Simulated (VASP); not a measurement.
# GaP (P6_3mc) in VASP: settings compared

The runs below take GaP through band structure, with PW91, TB-mBJ.

Everything below comes from runs of VASP 6.6.1. Logs are shortened: lines on timing, memory, paths and dates and some standing lists are left out, and cuts for length are marked.

## 1. Starting point

Symmetry: P6_3mc, No. 186, hexagonal system. The conventional cell has a = 3.842 Å, b = 3.842 Å, c = 6.333 Å, α = 90.00°, β = 90.00°, γ = 120.00°. Ga (site symmetry 3m) is surrounded by 4 P at 2.36 to 2.37 Å. Around P (site symmetry 3m) lie 4 Ga at 2.36 to 2.37 Å.

Measurements of this composition are mostly on another form, of space group No. 216.

## 2. Band structure, PW91

File POSCAR:

```
GaP
1.0
    3.8417188846      0.0000000000      0.0000000000
   -1.9208594423      3.3270261483      0.0000000000
    0.0000000000      0.0000000000      6.3329327300
Ga P
2 2
Direct
    0.3333333333      0.6666666667      0.0000544900
    0.6666666667      0.3333333333      0.5000544900
    0.3333333333      0.6666666667      0.3739455100
    0.6666666667      0.3333333333      0.8739455100
```

File INCAR.step1:

```
SYSTEM = GaP
ALGO = Normal
EDIFF = 1E-7
ENCUT = 520
GGA = 91
ISIF = 2
ISMEAR = -1
LASPH = .TRUE.
LCHARG = .TRUE.
LREAL = .FALSE.
LWAVE = .FALSE.
NBANDS = 26
NELM = 100
PREC = Accurate
SIGMA = 0.05
```

File KPOINTS.step1:

```
k-points
0
G
  8 8 4
  0 0 0
```

File INCAR.step2:

```
SYSTEM = GaP
ALGO = Normal
EDIFF = 1E-7
ENCUT = 520
GGA = 91
ICHARG = 11
ISIF = 2
ISMEAR = 0
LASPH = .TRUE.
LCHARG = .FALSE.
LREAL = .FALSE.
LWAVE = .FALSE.
NBANDS = 26
NELM = 100
PREC = Accurate
SIGMA = 0.05
```

File KPOINTS.step2:

```
path GMKGALHA,LM,KH
15
line-mode
reciprocal
 0.0000000000  0.0000000000  0.0000000000  G
 0.5000000000  0.0000000000  0.0000000000  M

 0.5000000000  0.0000000000  0.0000000000  M
 0.3333333333  0.3333333333  0.0000000000  K

 0.3333333333  0.3333333333  0.0000000000  K
 0.0000000000  0.0000000000  0.0000000000  G

 0.0000000000  0.0000000000  0.0000000000  G
 0.0000000000  0.0000000000  0.5000000000  A

 0.0000000000  0.0000000000  0.5000000000  A
 0.5000000000  0.0000000000  0.5000000000  L

 0.5000000000  0.0000000000  0.5000000000  L
 0.3333333333  0.3333333333  0.5000000000  H

 0.3333333333  0.3333333333  0.5000000000  H
 0.0000000000  0.0000000000  0.5000000000  A

 0.5000000000  0.0000000000  0.5000000000  L
 0.5000000000  0.0000000000  0.0000000000  M

 0.3333333333  0.3333333333  0.0000000000  K
 0.3333333333  0.3333333333  0.5000000000  H
```

Potentials or basis: VASP PAW PBE potentials, release 64 (Ga_d, P).

Started as:

```sh
$ cat potpaw_PBE.64/Ga_d/POTCAR potpaw_PBE.64/P/POTCAR > POTCAR
$ cp INCAR.step1 INCAR
$ cp KPOINTS.step1 KPOINTS
$ mpirun -np 1 vasp_std > vasp.out
$ cp INCAR.step2 INCAR
$ cp KPOINTS.step2 KPOINTS
$ mpirun -np 1 vasp_std > vasp.out
```

OUTCAR:

```text
SYSTEM = GaP
   EDIFF = 1E-7
   ENCUT = 520
   GGA = 91
   ICHARG = 11
   ISIF = 2
   ISMEAR = 0
   LASPH = .TRUE.
   LREAL = .FALSE.
   NELM = 100
   PREC = Accurate

 ion  position               nearest neighbor table
   1  0.333  0.667  0.000-   4 2.36   4 2.36   4 2.36   3 2.37
   2  0.667  0.333  0.500-   3 2.36   3 2.36   3 2.36   4 2.37
   3  0.333  0.667  0.374-   2 2.36   2 2.36   2 2.36   1 2.37
   4  0.667  0.333  0.874-   1 2.36   1 2.36   1 2.36   2 2.37

  LATTYP: Found a hexagonal cell.
 ALAT       =     3.8417188846
 C/A-ratio  =     1.6484633364

  Lattice vectors:

 A1 = (   3.8417188846,   0.0000000000,   0.0000000000)
 A2 = (  -1.9208594423,   3.3270261483,   0.0000000000)
 A3 = (   0.0000000000,   0.0000000000,   6.3329327300)

Analysis of symmetry for initial positions (statically):
=====================================================================
 Subroutine PRICEL returns:
 Original cell was already a primitive cell.

 Routine SETGRP: Setting up the symmetry group for a
 hexagonal supercell.

 Subroutine GETGRP returns: Found 12 space group operations
 (whereof  6 operations were pure point group operations)
 out of a pool of 24 trial point group operations.

The static configuration has the point symmetry C_3v.
 The point group associated with its full space group is C_6v.

Analysis of symmetry for dynamics (positions and initial velocities):
=====================================================================
 Subroutine PRICEL returns:
 Original cell was already a primitive cell.

 Routine SETGRP: Setting up the symmetry group for a
 hexagonal supercell.

 Subroutine GETGRP returns: Found 12 space group operations
 (whereof  6 operations were pure point group operations)
 out of a pool of 24 trial point group operations.

The dynamic configuration has the point symmetry C_3v.
 The point group associated with its full space group is C_6v.

 Subroutine INISYM returns: Found 12 space group operations
 (whereof  6 operations are pure point group operations),
 and found     1 'primitive' translations

----------------------------------------------------------------------------------------

                                     Primitive cell

  volume of cell :      80.9444

  direct lattice vectors                    reciprocal lattice vectors
     3.841718885  0.000000000  0.000000000     0.260300150  0.150284361  0.000000000
    -1.920859442  3.327026148  0.000000000     0.000000000  0.300568723  0.000000000
     0.000000000  0.000000000  6.332932730     0.000000000  0.000000000  0.157904725

  length of vectors
     3.841718885  3.841718885  6.332932730     0.300568723  0.300568723  0.157904725

  position of ions in fractional coordinates (direct lattice)
     0.333333333  0.666666667  0.000054490
     0.666666667  0.333333333  0.500054490
     0.333333333  0.666666667  0.373945510
     0.666666667  0.333333333  0.873945510

  ion indices of the primitive-cell ions
   primitive index   ion index
                 1           1
                 2           2
                 3           3
                 4           4

----------------------------------------------------------------------------------------

 KPOINTS: path GMKGALHA,LM,KH

Interpolating k-points between supplied coordinates.

 Line segments in fractional coordinates (reciprocal lattice):
    0.000000  0.000000  0.000000  ...  0.500000  0.000000  0.000000
    0.500000  0.000000  0.000000  ...  0.333333  0.333333  0.000000
    0.333333  0.333333  0.000000  ...  0.000000  0.000000  0.000000
    0.000000  0.000000  0.000000  ...  0.000000  0.000000  0.500000
    0.000000  0.000000  0.500000  ...  0.500000  0.000000  0.500000
    0.500000  0.000000  0.500000  ...  0.333333  0.333333  0.500000
    0.333333  0.333333  0.500000  ...  0.000000  0.000000  0.500000
    0.500000  0.000000  0.500000  ...  0.500000  0.000000  0.000000
    0.333333  0.333333  0.000000  ...  0.333333  0.333333  0.500000

 Generated    15 points on each line segment, for a total of    135 k-points:

 Following reciprocal coordinates:
            Coordinates               Weight
  0.000000  0.000000  0.000000      0.007407
  0.035714  0.000000  0.000000      0.007407
  0.071429  0.000000  0.000000      0.007407
  0.107143  0.000000  0.000000      0.007407
  0.142857  0.000000  0.000000      0.007407
  0.178571  0.000000  0.000000      0.007407
[... 16 lines left out ...]
  0.416667  0.166667  0.000000      0.007407
  0.404762  0.190476  0.000000      0.007407
 [... further k-points ...]
   k-points           NKPTS =    135   k-points in BZ     NKDIM =    135   number of bands    NBANDS=     26
   number of dos      NEDOS =    301   number of ions     NIONS =      4
   total plane-waves  NPLWV =  43200
   dimension x,y,z NGX =    30 NGY =   30 NGZ =   48
   dimension x,y,z NGXF=    60 NGYF=   60 NGZF=   96
   ions per type =               2   2
   NGX,Y,Z   is equivalent  to a cutoff of  12.98, 12.98, 12.60 a.u.
   NGXF,Y,Z  is equivalent  to a cutoff of  25.96, 25.96, 25.20 a.u.
 SYSTEM =  GaP
   PREC   = accura    normal or accurate (medium, high low for compatibility)
   ISTART =      0    job   : 0-new  1-cont  2-samecut
   ICHARG =     11    charge: 1-file 2-atom 10-const
   ISPIN  =      1    spin polarized calculation?
   LNONCOLLINEAR =      F non collinear calculations
   LSORBIT =      F    spin-orbit coupling
   LASPH  =      T    aspherical Exc in radial PAW
   ENCUT  =  520.0 eV  38.22 Ry    6.18 a.u.   7.14  7.14 11.78*2*pi/ulx,y,z
   NELM   =    100;   NELMIN=  2; NELMDL=  0     # of ELM steps
   EDIFF  = 0.1E-06   stopping-criterion for ELM
   LREAL  =      F    real-space projection
   EDIFFG = 0.1E-05   stopping-criterion for IOM
   NSW    =      0    number of steps for IOM
   IBRION =     -1    ionic relax: 0-MD 1-quasi-New 2-CG
   NFREE  =      0    steps in history (QN), initial steepest desc. (CG)
   ISIF   =      2    stress and relaxation
   ISYM   =      2    0-nonsym 1-usesym 2-fastsym
   POTIM  = 0.5000    time-step for ionic-motion
   TEBEG  =    0.0;   TEEND  =   0.0 temperature during run
   PSTRESS=    0.0 pullay stress
   NELECT =      36.0000    total number of electrons
   NUPDOWN=      -1.0000    fix difference up-down
   EMIN   =  10.00;   EMAX   =-10.00  energy-range for DOS
   EFERMI =   0.00;   METHOD = LEGACY
   ISMEAR =     0;   SIGMA  =   0.05  broadening in eV -4-tet -1-fermi 0-gaus
   EFERMI_NEDOS =   21; number of points for ismear=-14 and -15
   IALGO  =     38    algorithm
   IMIX   =      4    mixing-type and parameters
     AMIX     =   0.40;   BMIX     =  1.00
     AMIX_MAG =   1.60;   BMIX_MAG =  1.00
  volume/ion in A,a.u.               =      20.24       136.56
  Fermi-wavevector in a.u.,A,eV,Ry     =   1.249626  2.361451 21.246389  1.561566
  Thomas-Fermi vector in A             =   2.383658
   LORBIT       =      0    0 simple, 1 ext, 2 COOP (PROOUT), +10 PAW based schemes
   GGA     = 91    functional components
   LHFCALC =     F    Hartree Fock is set to
   AEXX    =    0.0000 exact exchange contribution
   IVDW    =     0    specifies the selected vdW correction
   LEPSILON=     F    determine dielectric tensor
   LRPA    =     F    only Hartree local field effects (RPA)
 non-spin polarized calculation
 Gauss-broadening in eV      SIGMA  =   0.05
  energy-cutoff  :      520.00
  volume of cell :       80.94
 maximum number of plane-waves:      2208
 NGX is ok and might be reduce to    30

 number of electron      35.9999989 magnetization

 Free energy of the ion-electron system (eV)
  ---------------------------------------------------
  ext. energy  EPLUGINS =         0.00000000
  ---------------------------------------------------
  free energy    TOTEN  =       -16.90530216 eV

  energy without entropy =      -16.90530216  energy(sigma->0) =      -16.90530216

 E-fermi :   4.9957     XC(G=0):  -9.8745

 val. band max:        4.7036255487   @ k =   0.0000   0.0000   0.0000
 cond. band min:       6.0656865909   @ k =   0.0000   0.0000   0.0000
 fundamental gap:      1.3620610423
 Fermi energy:         4.9957271744

 k-point     1 :       0.0000    0.0000    0.0000
  band No.  band energies     occupation
      1     -10.0737      2.00000
      2      -9.9934      2.00000
      3      -9.9887      2.00000
      4      -9.9887      2.00000
      5      -9.9743      2.00000
      6      -9.9743      2.00000
[... 18 lines left out ...]
     25      10.2301      0.00000
     26      12.6566      0.00000

 k-point     2 :       0.0357    0.0000    0.0000
  band No.  band energies     occupation
      1     -10.0740      2.00000
      2      -9.9931      2.00000
      3      -9.9898      2.00000
      4      -9.9883      2.00000
      5      -9.9738      2.00000
      6      -9.9737      2.00000
[... 18 lines left out ...]
     25      10.2834      0.00000
     26      12.5709      0.00000

 k-point     3 :       0.0714    0.0000    0.0000
  band No.  band energies     occupation
      1     -10.0751      2.00000
      2      -9.9945      2.00000
      3      -9.9910      2.00000
      4      -9.9870      2.00000
      5      -9.9724      2.00000
      6      -9.9722      2.00000
[... 18 lines left out ...]
     25      10.4393      0.00000
     26      12.1814      0.00000

 k-point     4 :       0.1071    0.0000    0.0000
  band No.  band energies     occupation
      1     -10.0769      2.00000
      2      -9.9999      2.00000
      3      -9.9894      2.00000
      4      -9.9851      2.00000
      5      -9.9701      2.00000
      6      -9.9697      2.00000
[... 18 lines left out ...]
     25      10.6873      0.00000
     26      11.7933      0.00000
[... 496 lines left out ...]
      1     -10.1007      2.00000
      2     -10.0775      2.00000
      3      -9.9705      2.00000
      4      -9.9609      2.00000
      5      -9.9394      2.00000
      6      -9.9350      2.00000
[... 18 lines left out ...]
     25      12.6187      0.00000
     26      13.8665      0.00000

 k-point    23 :       0.4167    0.1667    0.0000
  band No.  band energies     occupation
      1     -10.0992      2.00000
      2     -10.0781      2.00000
      3      -9.9715      2.00000
      4      -9.9590      2.00000
      5      -9.9401      2.00000
      6      -9.9358      2.00000
[... 18 lines left out ...]
     25      12.5468      0.00000
     26      13.6364      0.00000

 k-point    24 :       0.4048    0.1905    0.0000
  band No.  band energies     occupation
      1     -10.0976      2.00000
      2     -10.0790      2.00000
      3      -9.9724      2.00000
      4      -9.9569      2.00000
      5      -9.9408      2.00000
      6      -9.9367      2.00000
[... 18 lines left out ...]
     25      12.4597      0.00000
     26      13.4073      0.00000

 [... further k-points ...]

------------------------ aborting loop because EDIFF is reached ----------------------------------------

  FORCE on cell =-STRESS in cart. coord.  units (eV):
  Direction    XX          YY          ZZ          XY          YZ          ZX
  --------------------------------------------------------------------------------------
  -------------------------------------------------------------------------------------
  Total        3.3306017      3.3306017      1.2856014      0.0000000      0.0000000      0.0000000
  in kB       65.9244639     65.9244639     25.4466284      0.0000000      0.0000000      0.0000000
  external PRESSURE =      52.4318521 kB  Pullay stress =       0.0000000 kB

 VOLUME and BASIS-vectors are now :
 -----------------------------------------------------------------------------
  energy-cutoff  :      520.00
  volume of cell :       80.94
      direct lattice vectors                 reciprocal lattice vectors
     3.841718885  0.000000000  0.000000000     0.260300150  0.150284361  0.000000000
    -1.920859442  3.327026148  0.000000000     0.000000000  0.300568723  0.000000000
     0.000000000  0.000000000  6.332932730     0.000000000  0.000000000  0.157904725

 POSITION                                       TOTAL-FORCE (eV/Angst)
 -----------------------------------------------------------------------------------
     -0.00000      2.21802      0.00035         0.000000     -0.000000      0.202284
      1.92086      1.10901      3.16681        -0.000000      0.000000      0.202284
     -0.00000      2.21802      2.36817        -0.000000      0.000000     -0.202284
      1.92086      1.10901      5.53464         0.000000     -0.000000     -0.202284
 -----------------------------------------------------------------------------------
    total drift:                               -0.000000     -0.000000     -0.085735

  FREE ENERGIE OF THE ION-ELECTRON SYSTEM (eV)
  ---------------------------------------------------
  free  energy   TOTEN  =       -16.9053021573 eV

  energy  without entropy=      -16.9053021573  energy(sigma->0) =      -16.90530216
```

Run time: 2.3 min. Hardware: 1 thread of Intel Xeon Platinum 8559C (Emerald Rapids), shared host; peak memory 0.35 GiB.

What came out:

```
Band gap on the k mesh  : 1.36 eV, direct
Band gap along the path : 1.36 eV, direct
```

Levels at the corners of the path, in eV from the valence-band top:
```csv
point,band 15,band 16,band 17,band 18,band 19,band 20,band 21,band 22
Γ,-1.24,-0.18,0.00,0.00,1.36,1.82,3.65,3.65
M,-4.20,-2.75,-2.47,-1.21,1.52,2.87,3.80,4.64
M,-4.20,-2.75,-2.47,-1.21,1.52,2.87,3.80,4.64
K,-4.68,-3.12,-3.12,-2.87,2.22,4.98,4.98,6.83
K,-4.68,-3.12,-3.12,-2.87,2.22,4.98,4.98,6.83
Γ,-1.24,-0.18,0.00,0.00,1.36,1.82,3.65,3.65
Γ,-1.24,-0.18,0.00,0.00,1.36,1.82,3.65,3.65
A,-0.70,-0.70,-0.70,-0.70,2.14,2.14,4.42,4.42
A,-0.70,-0.70,-0.70,-0.70,2.14,2.14,4.42,4.42
L,-2.18,-2.18,-2.10,-2.10,1.69,1.69,3.04,3.04
L,-2.18,-2.18,-2.10,-2.10,1.69,1.69,3.04,3.04
H,-3.96,-3.96,-1.74,-1.74,2.48,2.48,4.82,4.82
H,-3.96,-3.96,-1.74,-1.74,2.48,2.48,4.82,4.82
A,-0.70,-0.70,-0.70,-0.70,2.14,2.14,4.42,4.42
L,-2.18,-2.18,-2.10,-2.10,1.69,1.69,3.04,3.04
M,-4.20,-2.75,-2.47,-1.21,1.52,2.87,3.80,4.64
K,-4.68,-3.12,-3.12,-2.87,2.22,4.98,4.98,6.83
H,-3.96,-3.96,-1.74,-1.74,2.48,2.48,4.82,4.82
```

Caveat: the log is that of the step along the path at fixed density, whose energy, stress, charges and moments have no meaning; the PAW data sets were made with another functional, which shifts forces and pressure a little. A hybrid or GW would open this gap; PW91 tends to underestimate it.

## 3. Band structure, TB-mBJ

POSCAR is that of step 2.

File INCAR.step1:

```
PREC = Accurate
ENCUT = 520
EDIFF = 1E-5
ISMEAR = -1
SIGMA = 0.05
LREAL = F
LASPH = T
NELM = 80
ALGO = Normal
ISIF = 2
LWAVE = T
LCHARG = F
NBANDS = 26
GGA = PE
```

File INCAR.step2:

```
PREC = Accurate
ENCUT = 520
EDIFF = 1E-7
ISMEAR = -1
SIGMA = 0.05
LREAL = F
LASPH = T
NELM = 80
ALGO = Normal
ISIF = 2
LWAVE = F
LCHARG = F
METAGGA = MBJ
NBANDS = 26
ISTART = 1
```

File KPOINTS:

```
Automatic mesh
0
Gamma
  8 8 4
```

File KPOINTS_OPT:

```
path GMKGALHA,LM,KH
20
line-mode
reciprocal
 0.0000000000  0.0000000000  0.0000000000  G
 0.5000000000  0.0000000000  0.0000000000  M

 0.5000000000  0.0000000000  0.0000000000  M
 0.3333333333  0.3333333333  0.0000000000  K

 0.3333333333  0.3333333333  0.0000000000  K
 0.0000000000  0.0000000000  0.0000000000  G

 0.0000000000  0.0000000000  0.0000000000  G
 0.0000000000  0.0000000000  0.5000000000  A

 0.0000000000  0.0000000000  0.5000000000  A
 0.5000000000  0.0000000000  0.5000000000  L

 0.5000000000  0.0000000000  0.5000000000  L
 0.3333333333  0.3333333333  0.5000000000  H

 0.3333333333  0.3333333333  0.5000000000  H
 0.0000000000  0.0000000000  0.5000000000  A

 0.5000000000  0.0000000000  0.5000000000  L
 0.5000000000  0.0000000000  0.0000000000  M

 0.3333333333  0.3333333333  0.0000000000  K
 0.3333333333  0.3333333333  0.5000000000  H
```

Potentials or basis: VASP PAW PBE potentials, release 64 (Ga_d, P).

Started as:

```sh
$ cat potpaw_PBE.64/Ga_d/POTCAR potpaw_PBE.64/P/POTCAR > POTCAR
$ cp INCAR.step1 INCAR
$ mpirun -np 1 vasp_std > vasp.out
$ cp INCAR.step2 INCAR
$ mpirun -np 1 vasp_std > vasp.out
```

Run time: 6.3 min. Hardware: 1 thread of Intel Xeon Platinum 8488C (Sapphire Rapids), shared host; peak memory 0.24 GiB.

Results (log left out):

```
Band gap on the k mesh  : 2.28 eV, direct
Band gap along the path : 2.28 eV, direct
```

Levels at the corners of the path, in eV from the valence-band top:
```csv
point,band 16,band 17,band 18,band 19,band 20,band 21
Γ,-0.18,0.00,0.00,2.28,2.95,4.36
M,-2.60,-2.24,-1.14,2.33,3.71,4.42
M,-2.60,-2.24,-1.14,2.33,3.71,4.42
K,-2.91,-2.91,-2.68,3.01,5.77,5.77
K,-2.91,-2.91,-2.68,3.01,5.77,5.77
Γ,-0.18,0.00,0.00,2.28,2.95,4.36
Γ,-0.18,0.00,0.00,2.28,2.95,4.36
A,-0.66,-0.66,-0.66,3.06,3.06,5.11
A,-0.66,-0.66,-0.66,3.06,3.06,5.11
L,-2.04,-1.98,-1.98,2.53,2.53,3.75
L,-2.04,-1.98,-1.98,2.53,2.53,3.75
H,-3.68,-1.65,-1.65,3.27,3.27,5.53
H,-3.68,-1.65,-1.65,3.27,3.27,5.53
A,-0.66,-0.66,-0.66,3.06,3.06,5.11
L,-2.04,-1.98,-1.98,2.53,2.53,3.75
M,-2.60,-2.24,-1.14,2.33,3.71,4.42
K,-2.91,-2.91,-2.68,3.01,5.77,5.77
H,-3.68,-1.65,-1.65,3.27,3.27,5.53
```

Caveat: the PAW data sets were made with another functional, which shifts forces and pressure a little.
